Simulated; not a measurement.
Runs of the program on HfPd. The structure is cubic, space group Pm-3m (No. 221). The conventional cell has a = 3.306 Å, b = 3.306 Å, c = 3.306 Å, α = 90.00°, β = 90.00°, γ = 90.00°. Hf (site symmetry m-3m) is surrounded by 8 Pd at 2.86 Å. Around Pd (site symmetry m-3m) lie 8 Hf at 2.86 Å. The cell comes from a database or a generator and needn't be the stable form of this composition.

```tsv
task	level	cell	k mesh	q mesh	points for each segment of the path	atoms under strain	gap on the mesh (eV)	pressure (GPa)	relaxed volume (Å³/atom)
phonons	LDA	as given	6 × 6 × 6	2 × 2 × 2	8	-	none	-	-
relaxation of cell and atoms	revPBE+D3(BJ)	relaxed	8 × 8 × 8	-	-	-	-	0.0	17.70
relaxation of cell and atoms	revPBE+D4	relaxed	8 × 8 × 8	-	-	-	none	0.0	(b)
relaxation of cell and atoms	BLYP+D3(BJ)	relaxed	8 × 8 × 8	-	-	-	none	0.0	17.77
elastic constants	LDA	as given	6 × 6 × 6	-	-	clamped	none	-7.5	-
relaxation of cell and atoms	BLYP+D4	relaxed	8 × 8 × 8	-	-	-	none	0.0	(a)
```

Alike in all rows: potentials or basis built-in PAW; no spin polarisation; cutoff (eV) 420; smearing fermi-dirac 0.05 eV.

Estimate the missing entries.

(a) 18.55; (b) 18.29.

Caveats: the PAW data sets come from PBE, with cores solved anew for the run's functional, which leaves a small shift of forces and pressure; the plane-wave basis is chosen anew once the cell has moved, so the energies of steps on either side of that aren't comparable (some runs); pairwise dispersion overbinds metals, which lowers pressure and volume (some runs); some modes are imaginary (some runs); the cell is more than 3 GPa from zero pressure, which shifts response properties (some runs); the elastic tensor has a negative eigenvalue, so either the cell is unstable as it stands or the mesh is too thin (some runs).

A k mesh can miss the band edges, and the runs leave out spin-orbit coupling on Hf, Pd.

A gap of «none» marks a metal or a gap under the smearing width.

Runs at the PBE level aren't shown here.

Wall times: revPBE+D3(BJ) cell relaxation (2 atoms), 5.5 s; BLYP+D3(BJ) cell relaxation (2 atoms), 6 s; revPBE+D4 cell relaxation (2 atoms), 6.1 s; LDA elastic-constant run (2 atoms), 6.3 s; BLYP+D4 cell relaxation (2 atoms), 6.7 s; LDA phonon run, 35 s. They ran on 2 threads of Intel Xeon Platinum 8175M (Skylake/Cascade Lake). Launch command: `dft run input.yaml --threads 2 --pin off --max-ram 5632MiB --backend cpu --events-out ev --progress --plain --runs-dir out`. Each time covers all that its run computed. The hosts were shared, so the times are rough. The program was a development build.
